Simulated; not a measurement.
# B2W: the effect of functional

The system is B2W.

```
CELL_PARAMETERS angstrom
3.05974 0.00000 0.00000
-1.52987 2.64981 0.00000
0.00000 0.00000 3.09014
ATOMIC_POSITIONS crystal
W 0.00000 0.00000 0.00000
B 0.66667 0.33333 0.50000
B 0.33333 0.66667 0.50000
```

The cell isn't the ideal one: volume scaled by 1.04.

Alike in all runs:

| Item | Value |
| --- | --- |
| Program | unnamed code |
| Task | single point |
| Potentials or basis | all-electron LAPW, scalar-relativistic |
| Basis error allowed | 0.002 eV/atom |
| k mesh | 10 × 10 × 9 |
| Occupations | fermi-dirac, width 0.05 eV |
| Spin | no spin polarisation |

```csv
functional,cutoff,pressure (GPa)
LDA,281 eV (chosen from the basis error),?
PBEsol,277 eV (chosen from the basis error),12.8
r2SCAN,277 eV (chosen from the basis error),15.3
```

Problem. What does the run with functional LDA give?

Solution. Pressure 5.9 GPa.

Wall-clock times with 3 atoms in the input: PBEsol single point, 17 s; LDA single point, 18 s; r2SCAN single point, 20 s. They ran on 2 threads of Intel Xeon at 2.5 GHz (Skylake/Cascade Lake). Each time covers all that its run computed. The hosts were shared, and the program was a development build.
